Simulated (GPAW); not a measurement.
Runs of GPAW 26.7.0 on Na2S. It takes space group Fm-3m (No. 225, cubic). Conventional cell: a = 6.547 Å, b = 6.547 Å, c = 6.547 Å, α = 90.00°, β = 90.00°, γ = 90.00°. S (site symmetry m-3m) is surrounded by 8 Na at 2.83 Å. Na (site symmetry -43m) is surrounded by 4 S at 2.83 Å. 

```tsv
level	gap on the mesh (eV)	pressure (GPa)	relaxed volume (Å³/atom)
PBEsol	2.42	0.0	22.95
PBEsol+D3(BJ)+ATM	2.58	0.0	21.88
PBEsol+D3(BJ)	2.60	0.0	21.74
PBEsol+D3	(b)	0.0	22.01
PBEsol+D4	(a)	0.0	(c)
```

Alike in all rows: task relaxation of cell and atoms; potentials or basis PAW data sets generated in the run's folder for this functional, pw; no spin polarisation; cell relaxed; k mesh 7 × 7 × 7; cutoff (eV) 800; smearing fermi-dirac 0.05 eV.

Q: Estimate the missing entries.

A: (a) 2.47; (b) 2.56; (c) 22.64.

Caveats: the real-space grid changes only in steps as the cell moves.

Time and hardware: 5 timed runs behind this (inputs of 3 atoms) took 53 s to 1.8 min of wall time each (median 78 s), on one thread of Arm Neoverse V2. The hosts were shared with other jobs, which can slow a run.
